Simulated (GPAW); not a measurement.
# YbSb (Fm-3m) in GPAW: single point with PBE

Aim: the single point of YbSb with PBE.

Program: GPAW 26.7.0. These are calculated values, not measurements. Logs are shortened: lines on timing, memory, paths and dates and some standing lists are left out, and cuts for length are marked. The log counts tension as positive stress, the text compression.

## Step 1: The crystal as given

The structure is cubic, space group Fm-3m (No. 225). The conventional cell has a = 5.922 Å, b = 5.922 Å, c = 5.922 Å, α = 90.00°, β = 90.00°, γ = 90.00°. Yb (site symmetry m-3m) has 6 Sb at 2.96 Å as nearest neighbours. Sb (site symmetry m-3m) has 6 Yb at 2.96 Å as nearest neighbours.

## Step 2: Single point, PBE, collinear spin, ferromagnetic start

The input, run.py:

```python
from ase import Atoms
from ase.dft.bandgap import bandgap
from ase.io import write
from ase.units import GPa
from gpaw import GPAW, PW

atoms = Atoms(['Yb', 'Sb'],
              cell=[[0.0, 2.961, 2.961],
                    [2.961, 0.0, 2.961],
                    [2.961, 2.961, 0.0]],
              scaled_positions=[[0.0, 0.0, 0.0],
                                [0.5, 0.5, 0.5]],
              pbc=True)
atoms.set_initial_magnetic_moments([2.5, 0.0])

calc = GPAW(mode=PW(800),
            xc='PBE',
            kpts={'size': (8, 8, 8), 'gamma': True},
            occupations={'name': 'fermi-dirac', 'width': 0.05},
            nbands=35,
            convergence={'density': 1e-05, 'energy': 1e-05},
            maxiter=150,
            txt='gpaw.txt')
atoms.calc = calc
energy = atoms.get_potential_energy()
forces = atoms.get_forces()
stress = atoms.get_stress()
calc.write('gs.gpw')
write('result.traj', atoms)
print(f'Energy: {energy:.6f} eV')
print('Forces (eV/A):')
print(forces.round(4))
print('Stress (GPa):', (stress / GPa).round(3))
print('Moments:', calc.get_magnetic_moments().round(3))
print('Fermi level:', round(calc.get_fermi_level(), 4), 'eV')
print(f'Gap: {bandgap(calc)[0]:.4f} eV, direct: {bandgap(calc, direct=True)[0]:.4f} eV')
```

Potentials or basis: GPAW PAW data sets (gpaw-data 1.2.1), pw.

Started as:

```console
$ OMP_NUM_THREADS=1 python run.py
```

gpaw.txt:

```text
__  _  _
 | _ |_)|_||  |
 |__||  | ||/\| - 26.7.0

Input parameters:
  mode=PW(ecut=800.0),
  convergence={'density': 1e-05, 'energy': 1e-05},
  kpts=MonkhorstPack(size=(8, 8, 8), gamma=True),
  maxiter=150,
  nbands=35,
  occupations=Occupations(name='fermi-dirac', width=0.05),
  xc=XC(name='PBE')

Diagonalizing LCAO Hamiltonian
Converting LCAO to pw mode

                Sb

       Yb

Atoms  # Å, Bohr magnetons
|   | symbol |        x |        y |        z |    initial magnetic moments |
|---|--------|----------|----------|----------|-----------------------------|
| 0 |     Yb | 0.000000 | 0.000000 | 0.000000 | ( 0.0000,  0.0000,  2.5000) |
| 1 |     Sb | 2.961000 | 2.961000 | 2.961000 | ( 0.0000,  0.0000,  0.0000) |

Unit cell  # Å
| periodic |        x |        y |        z |  lengths |    angles |
|----------|----------|----------|----------|----------|-----------|
|      yes | 0.000000 | 2.961000 | 2.961000 | 4.187486 | 60.000000 |
|      yes | 2.961000 | 0.000000 | 2.961000 | 4.187486 | 60.000000 |
|      yes | 2.961000 | 2.961000 | 0.000000 | 4.187486 | 60.000000 |

Number of symmetries: 48
Symmetry operations  # r_c * U_cc + t_c -> r_c
|    | kind |            matrix            |
|----|------|------------------------------|
|  0 |  σ   |  1, 0, 0,  1, 0,-1,  1,-1, 0 |
|  1 |  C2  |  1, 0, 0,  1,-1, 0,  1, 0,-1 |
|  2 |  E   |  1, 0, 0,  0, 1, 0,  0, 0, 1 |
|  3 |  σ   |  1, 0, 0,  0, 0, 1,  0, 1, 0 |
|  4 |  C4  |  1, 0,-1,  1, 0, 0,  1,-1, 0 |
|  5 |  S6  |  1, 0,-1,  1,-1, 0,  1, 0, 0 |
|  6 |  σ   |  1, 0,-1,  0, 1,-1,  0, 0,-1 |
|  7 |  C3  |  1, 0,-1,  0, 0,-1,  0, 1,-1 |
|  8 |  S6  |  1,-1, 0,  1, 0, 0,  1, 0,-1 |
|  9 |  C4  |  1,-1, 0,  1, 0,-1,  1, 0, 0 |
| 10 |  C3  |  1,-1, 0,  0,-1, 1,  0,-1, 0 |
| 11 |  σ   |  1,-1, 0,  0,-1, 0,  0,-1, 1 |
| 12 |  σ   |  0, 1, 0,  1, 0, 0,  0, 0, 1 |
| 13 |  C4  |  0, 1, 0,  0, 1,-1, -1, 1, 0 |
| 14 |  C3  |  0, 1, 0,  0, 0, 1,  1, 0, 0 |
| 15 |  S6  |  0, 1, 0, -1, 1, 0,  0, 1,-1 |
| 16 |  C2  |  0, 1,-1,  1, 0,-1,  0, 0,-1 |
| 17 |  σ   |  0, 1,-1,  0, 1, 0, -1, 1, 0 |
| 18 |  S4  |  0, 1,-1,  0, 0,-1,  1, 0,-1 |
| 19 |  C4  |  0, 1,-1, -1, 1, 0,  0, 1, 0 |
| 20 |  C3  |  0, 0, 1,  1, 0, 0,  0, 1, 0 |
| 21 |  σ   |  0, 0, 1,  0, 1, 0,  1, 0, 0 |
| 22 |  S6  |  0, 0, 1,  0,-1, 1, -1, 0, 1 |
| 23 |  C4  |  0, 0, 1, -1, 0, 1,  0,-1, 1 |
| 24 |  S4  |  0, 0,-1,  1, 0,-1,  0, 1,-1 |
| 25 |  C3  |  0, 0,-1,  0, 1,-1,  1, 0,-1 |
| 26 |  C2  |  0, 0,-1,  0,-1, 0, -1, 0, 0 |
| 27 |  S6  |  0, 0,-1, -1, 0, 0,  0,-1, 0 |
| 28 |  S4  |  0,-1, 1,  1,-1, 0,  0,-1, 0 |
| 29 |  C4  |  0,-1, 1,  0, 0, 1, -1, 0, 1 |
| 30 |  C2  |  0,-1, 1,  0,-1, 0,  1,-1, 0 |
| 31 |  σ   |  0,-1, 1, -1, 0, 1,  0, 0, 1 |
| 32 |  C3  |  0,-1, 0,  1,-1, 0,  0,-1, 1 |
| 33 |  S6  |  0,-1, 0,  0, 0,-1, -1, 0, 0 |
| 34 |  S4  |  0,-1, 0,  0,-1, 1,  1,-1, 0 |
| 35 |  C2  |  0,-1, 0, -1, 0, 0,  0, 0,-1 |
| 36 |  C2  | -1, 1, 0,  0, 1, 0,  0, 1,-1 |
| 37 |  S6  | -1, 1, 0,  0, 1,-1,  0, 1, 0 |
| 38 |  S4  | -1, 1, 0, -1, 0, 1, -1, 0, 0 |
| 39 |  C3  | -1, 1, 0, -1, 0, 0, -1, 0, 1 |
| 40 |  S6  | -1, 0, 1,  0, 0, 1,  0,-1, 1 |
[... 123 lines left out ...]
  History deletion threshold: 6.0
  Fourier metric: weight=20.0, sigma=0.015

occupation numbers:
  Fermi-Dirac:
    width: 0.0500  # eV

poisson solver:
  ecut: 6400.0  # eV

xc functional:
  name: PBE with 2 nearest neighbor stencil

convergence criteria:
- Maximum integral of absolute [dens]ity change: 1e-05 electrons / valence electron
- Maximum [total energy] change in last 3 cyles: 1e-05 eV / valence electron
- Maximum integral of absolute [eigenst]ate change: 4e-08 eV^2 / valence electron
maximum number of iterations: 150

SCF iterations
|iter     | |      energy | eigst |  dens |  magmom |
|---------|-|-------------|-------|-------|---------|
|iter:   1| |  -47.344780 | +1.08 |       |  +2.0871|
|iter:   2| |  -37.764314 | -1.05 | -0.73 |  +2.0015|
|iter:   3| |  -43.651783 | +0.33 | -0.78 |  +0.8061|
|iter:   4| |  -15.873092 | +0.28 | -0.29 |  +1.1977|
|iter:   5| |   -8.514139 | -1.04 | -1.00 |  +0.6050|
|iter:   6| |   -7.262730 | -1.22 | -1.26 |  +0.1597|
|iter:   7| |   -8.427054 | -1.24 | -1.52 |  +0.3022|
|iter:   8| |   -7.118615 | -1.76 | -1.36 |  +0.1388|
|iter:   9| |   -7.043814 | -2.62 | -1.79 |  +0.0632|
|iter:  10| |   -7.057025 | -3.33 | -2.72 |  +0.0316|
|iter:  11| |   -7.049415 | -4.36 | -2.09 |  +0.0399|
|iter:  12| |   -7.054352 | -4.76 | -2.24 |  +0.0335|
|iter:  13| |   -7.050220 | -5.21 | -2.14 |  +0.0284|
|iter:  14| |   -7.044691 | -4.42 | -2.23 |  +0.0261|
|iter:  15| |   -7.043860 | -4.03 | -2.48 |  +0.0169|
|iter:  16| |   -7.043226 | -5.45 | -3.04 |  +0.0142|
|iter:  17| |   -7.043242 | -7.28 | -3.62 |  +0.0089|
|iter:  18| |   -7.043311c| -6.92 | -3.78 |  +0.0021|
|iter:  19| |   -7.043287c| -7.85c| -4.39 |  -0.0001|
|iter:  20| |   -7.043301c| -8.34c| -4.43 |  -0.0004|
|iter:  21| |   -7.043301c| -8.20c| -5.21c|  -0.0000|

Converged in 21 steps
Energy contributions relative to reference atoms: (reference = -558866.830889)

Energy contributions:
  Kinetic:         -47.224943
  Coulomb:          44.787111
  Zero:              0.811476
  External:          0.000000
  Xc:               -5.403350
  Entropy:          -0.027191
  Spinorbit:         0.000000
  ----------------------------
  Free energy:      -7.056897
  Extrapolated:     -7.043301

dipole moment: (-27.424747, -27.424747, -27.424747)  # |e|*Ang

Total magnetic moment: (0.000000, 0.000000, -0.000035)

Local magnetic moments
|        x |        y |         z |
|----------|----------|-----------|
| 0.000000 | 0.000000 | -0.000011 |  # Yb   0
| 0.000000 | 0.000000 | -0.000001 |  # Sb   1

Fermi level: 7.861
Eigenvalues  # (at kpt = [0.000, 0.000, 0.000])
| band index |      eig [eV] | occ [0-1] |      eig [eV] | occ [0-1] |
|------------|---------------|-----------|---------------|-----------|
|          0 |       -43.124 |     1.000 |       -43.124 |     1.000 |
|        ... |               |           |               |           |
|          9 |        -2.114 |     1.000 |        -2.114 |     1.000 |
|         10 |         7.247 |     1.000 |         7.247 |     1.000 |
|         11 |         7.247 |     1.000 |         7.247 |     1.000 |
|         12 |         7.247 |     1.000 |         7.247 |     1.000 |
|         13 |         7.494 |     0.999 |         7.494 |     0.999 |
|         14 |         7.543 |     0.998 |         7.543 |     0.998 |
[... 8 lines left out ...]
|         23 |        11.489 |     0.000 |        11.489 |     0.000 |
|         24 |        11.489 |     0.000 |        11.489 |     0.000 |
|        ... |               |           |               |           |
|         34 |        26.813 |     0.000 |        26.810 |     0.000 |

No gap
No difference between direct/indirect transitions

Forces  # eV/Ang
|        x |        y |        z |
|----------|----------|----------|
| -0.00000 |  0.00000 |  0.00000 |  # Yb   0
|  0.00000 | -0.00000 | -0.00000 |  # Sb   1

Stress tensor  # eV/Ang^3
|         x |         y |         z |
|-----------|-----------|-----------|
| -0.060894 | -0.000000 |  0.000000 |
| -0.000000 | -0.060894 |  0.000000 |
|  0.000000 |  0.000000 | -0.060894 |

# Writing to gs.gpw (mode='')
```

stdout:

```text
Energy: -7.043301 eV
Forces (eV/A):
[[-0.  0.  0.]
 [ 0. -0. -0.]]
Stress (GPa): [-9.756 -9.756 -9.756  0.     0.    -0.   ]
Moments: [-0. -0.]
Fermi level: 7.8608 eV
Gap: 0.0000 eV, direct: 0.0000 eV
```

Run time: 3.5 min. Hardware: 1 thread of Intel Xeon Platinum 8375C at 2.90GHz (Ice Lake), shared host; peak memory 0.3 GiB.

What came out:

| Property | Result |
| --- | --- |
| Free energy | -7.0569 eV |
| Pressure | 9.8 GPa |
| Band gap on the k mesh | none (metal or under the smearing width) |
| Net moment | 0.00 μB per cell |

Caveat: one-centre terms of the f shell are cut off; spin-orbit coupling is left out, which moves the levels of the heavy elements; without U or exact exchange the f levels are misplaced, which can close gaps and shift moments and volumes.
